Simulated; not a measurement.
**Notes on Al2Se3**

```yaml
crystal:
  lattice:
    - [0.00000, 6.83536, 0.00000]
    - [5.93143, -3.41768, 0.00000]
    - [3.84021, 0.00000, -6.36601]
  atoms:
    - { symbol: Se, position: [0.75000, 0.33340, 0.00000] }
    - { symbol: Se, position: [0.58340, 0.33340, 0.50000] }
    - { symbol: Se, position: [0.08330, 0.00000, 0.00000] }
    - { symbol: Se, position: [0.91670, 0.00000, 0.50000] }
    - { symbol: Se, position: [0.41660, 0.66660, 0.00000] }
    - { symbol: Se, position: [0.25000, 0.66660, 0.50000] }
    - { symbol: Al, position: [0.45830, 0.08320, 0.87500] }
    - { symbol: Al, position: [0.62490, 0.08320, 0.37500] }
    - { symbol: Al, position: [0.12500, 0.41660, 0.87500] }
    - { symbol: Al, position: [0.29160, 0.41660, 0.37500] }
```

Level: r2SCAN, no spin polarisation; 500 eV; 5×5×4 Γ-centred mesh; fermi-dirac occupations (width 0.1 eV); the program, fixed geometry.

Q: Which atom feels the largest force, and which way?

A: The largest is on Al9 (and as large on other atoms): 1.61 eV/Å, components (-1.10, 0.87, -0.77). It makes 120° with the line to a nearest neighbour, Se6 at 2.39 Å.

Q: How is the charge shared?

A: Bader charges in e: Al +2.22, Se -1.52 to -1.40. In the mean Al gives up most and Se takes most.

Q: Metal or insulator? Give the gap.

A: The gap is 1.82 eV, indirect (the least direct gap found is 1.84 eV).

Q: What is the character of the valence top and the conduction bottom?

A: Within 0.7 eV of the edges, the states project mainly on Se p (93 %) below the gap and on Al p (34 %), Al s (28 %) and Se p (15 %) above it.

Q: Is it stable against the elements?

A: -0.96 eV an atom against the elements' usual phases (free molecules for gases, crystals otherwise, with no correction for O₂ or N₂), so it is bound against them; other compounds may still compete. Relaxing would lower it.

Origin: a database entry at a rescaled volume. Caveats: atoms or cell far from equilibrium.

The run behind this (10 atoms in its input) took 2.6 min of wall time on one thread (processor not recorded). The program was a development build.
